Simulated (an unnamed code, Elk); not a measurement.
unnamed-code LAPW against Elk on CdAu

```xyz
2
Lattice="3.3610 0.0000 0.0000 0.0000 3.3610 0.0000 0.0000 0.0000 3.3610" Properties=species:S:1:pos:R:3 pbc="T T T"
Cd    0.0000    0.0000    0.0000
Au    1.6805    1.6805    1.6805
```

Atom numbers follow the list: Cd1, Au2.

Structure from Materials Project entry mp-2757 (possibly hypothetical), not relaxed further.

No spin–orbit coupling, which matters for the heavy atoms here.

All numbers are computed: DFT, PBE, all-electron LAPW, scalar-relativistic (unnamed code); DFT, PBE, all-electron APW+lo, Dirac cores, scalar-relativistic bands (Elk 11.2.3 with local patches).

For LAPW: a Γ-centred 10×10×10 k mesh, Fermi–Dirac smearing of 0.03 eV, basis error target 0.25 meV/atom, no spin polarisation. Elk uses a Γ-centred 9×9×9 k mesh, Fermi–Dirac smearing of 0.0816 eV, R·Kmax = 8 on the mean sphere radius, lmax = 10.

Levels are in eV from the Fermi level of each run, named by the unnamed code's filling and matched by band index.

```json
{"quantity": "third level below zero at M (0.500, 0.500, 0.000)", "unnamed code": "-3.219", "Elk": "-3.210", "difference": "+0.009"}
{"quantity": "highest filled level at M (0.500, 0.500, 0.000)", "unnamed code": "-1.530", "Elk": "-1.551", "difference": "-0.021"}
{"quantity": "lowest empty level at M (0.500, 0.500, 0.000)", "unnamed code": "0.349", "Elk": "0.341", "difference": "-0.008"}
{"quantity": "third level below zero at R (0.500, 0.500, 0.500)", "unnamed code": "-5.582", "Elk": "-5.584", "difference": "-0.002"}
{"quantity": "highest filled level at R (0.500, 0.500, 0.500)", "unnamed code": "-3.183", "Elk": "-3.176", "difference": "+0.007"}
{"quantity": "lowest empty level at R (0.500, 0.500, 0.500)", "unnamed code": "1.824", "Elk": "1.818", "difference": "-0.006"}
{"quantity": "third empty level at R (0.500, 0.500, 0.500)", "unnamed code": "3.887", "Elk": "3.877", "difference": "-0.010"}
{"quantity": "third level below zero at X (0.000, 0.500, 0.000)", "unnamed code": "-4.512", "Elk": "-4.506", "difference": "+0.006"}
{"quantity": "highest filled level at X (0.000, 0.500, 0.000)", "unnamed code": "-2.614", "Elk": "-2.610", "difference": "+0.004"}
```

(1) How closely do the listed levels (all under 8 eV) agree, and where least?

Results:

(1) On average within 8 meV; the largest difference is 21 meV, for the highest filled level at M (0.500, 0.500, 0.000). Mesh, smearing or basis can differ between the runs, so the differences give a measure of numerical error and don't rank the programs.

Wall time with 2 atoms in the input: unnamed code, 26 s on one thread of Intel Xeon Platinum 8488C (Sapphire Rapids). Time covers all that its run computed. Some hosts were shared, so the times are rough. The unnamed code was a development build.
